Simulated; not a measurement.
Crystal: PIr2.

```
Ir P
1.0
     0.00000    2.76750    2.76750
     2.76750    0.00000    2.76750
     2.76750    2.76750    0.00000
Ir P
2 1
Direct
  0.75000 0.75000 0.75000
  0.25000 0.25000 0.25000
  0.00000 0.00000 0.00000
```

```yaml
Program: an electronic-structure code
Task: single point
Functional: PBE
Potentials_or_basis: built-in PAW
Cutoff: "420 eV (not typed: the program's choice for these potentials)"
k_mesh: 8 × 8 × 8
Occupations: fermi-dirac, width 0.05 eV
Spin: no spin polarisation
```

On this cell: pressure 8.2 GPa; largest force zero by symmetry; band gap on the k mesh none (metal or under the smearing width).

The same run follows on a disturbed copy (atoms moved at random, drawn with an rms of 0.05 Å):

```
Ir P
1.0
     0.00000    2.76750    2.76750
     2.76750    0.00000    2.76750
     2.76750    2.76750    0.00000
Ir P
2 1
Direct
  0.74930 0.74818 0.75971
  0.23767 0.25206 0.25920
  0.00720 0.99090 0.01268
```

Task: What changes?

Result: The energy (extrapolated to zero smearing) moves by +8.5 meV/atom; pressure 8.6 GPa; largest force 0.792 eV/Å; band gap on the k mesh none (metal or under the smearing width).

Forces in eV/Å, atoms in the order of the input:
```
Ir   0.037 -0.157 -0.197
Ir  -0.196  0.697  0.319
P    0.159 -0.540 -0.122
```

Stress tensor (GPa, compression positive):
```
8.53 0.08 0.34
0.08 8.72 0.01
0.34 0.01 8.63
```

Of two timed runs behind this (PBE single point; inputs of 3 atoms), the shorter took 3.9 s of wall time and the longer 31 s, on one thread of Intel Xeon at 2.3 GHz. Launch command: `dft run input.yaml --threads 1 --pin off --max-ram 3584MiB --backend cpu --events-out ev --progress --plain --runs-dir out`. The hosts were shared, and the program was a development build.
